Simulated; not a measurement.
Wanted: the native input for a run.

* Task: single point
* Functional: PBE
* Potentials or basis: built-in PAW
* Cutoff: 420 eV (not typed: the program's choice for these potentials)
* k mesh: 12 × 12 × 12
* Occupations: fermi-dirac, width 0.05 eV
* Spin: collinear spin, ferromagnetic start
* Starting moments: [0.6, 1.0] μB

CuNi:

```
CELL_PARAMETERS angstrom
1.23899 0.71533 4.07152
-1.23899 0.71533 4.07152
0.00000 -1.43066 4.07152
ATOMIC_POSITIONS crystal
Cu 0.00000 0.00000 0.00000
Ni 0.50000 0.50000 0.50000
```

The cell comes from a database or a generator and needn't be the stable form of this composition.

The input as run:

input.yaml

```yaml
crystal:
  lattice:
    - [1.2389857026, 0.7153287289, 4.0715166638]
    - [-1.2389857026, 0.7153287289, 4.0715166638]
    - [0.0, -1.4306574578, 4.0715166638]
  atoms:
    - { symbol: Cu, position: [0.0, 0.0, 0.0], spin: 0.6 }
    - { symbol: Ni, position: [0.5, 0.5, 0.5], spin: 1.0 }
hamiltonian:
  xc: pbe
  pseudopotentials: { kind: paw }
magnetization:
  spin_polarized: true
kpoints:
  mp_grid: { grid: [12, 12, 12] }
scf:
  occupations: { method: fermi_dirac, width: 0.05 }
output:
  forces: true
  stress: true
  eigenvalues: true
```

Potentials or basis: built-in PAW.

The run is started by

```bash
$ dft run input.yaml --threads 2 --pin off --max-ram 5120MiB --backend cpu --events-out ev --progress --plain --runs-dir out
```

Results of the run:

| Item | Value |
| --- | --- |
| Pressure | 8.4 GPa |
| Band gap on the k mesh | none (metal or under the smearing width) |
| Net moment | 0.00 μB per cell |
| Absolute moment | 0.00 μB per cell |

Caveat: the starting moments weren't kept.

Run time: 28 s on 2 threads of Arm Neoverse V1, on a shared host, peak memory 0.89 GiB.
